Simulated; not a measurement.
## TiSe: the effect of functional

The system is TiSe.

```
CELL_PARAMETERS angstrom
3.48635 0.00000 0.00000
-1.74317 3.01927 0.00000
0.00000 0.00000 6.09303
ATOMIC_POSITIONS crystal
Se 0.66667 0.33333 0.75000
Se 0.33333 0.66667 0.25000
Ti 0.00000 0.00000 0.50000
Ti 0.00000 0.00000 0.00000
```

The cell isn't the ideal one: volume scaled by 0.94.

Alike in all runs:

```yaml
Program: an electronic-structure code
Task: single point
Potentials_or_basis: all-electron LAPW, scalar-relativistic
Basis_error_allowed: 0.002 eV/atom
k_mesh: 9 × 9 × 5
Occupations: fermi-dirac, width 0.05 eV
Spin: no spin polarisation
```

| functional | cutoff | pressure (GPa) |
| --- | --- | --- |
| LDA | 258 eV (chosen from the basis error) | 4.2 |
| PBEsol | 258 eV (chosen from the basis error) | ? |
| r2SCAN | 259 eV (chosen from the basis error) | 13.1 |

What does the run with functional PBEsol give?

Pressure 7.9 GPa.

Timing: 3 timed runs behind this (inputs of 4 atoms) took 13 to 16 s of wall time each, on 2 threads of Arm Neoverse V1 or Arm Neoverse V2. The hosts were shared, and the program was a development build.
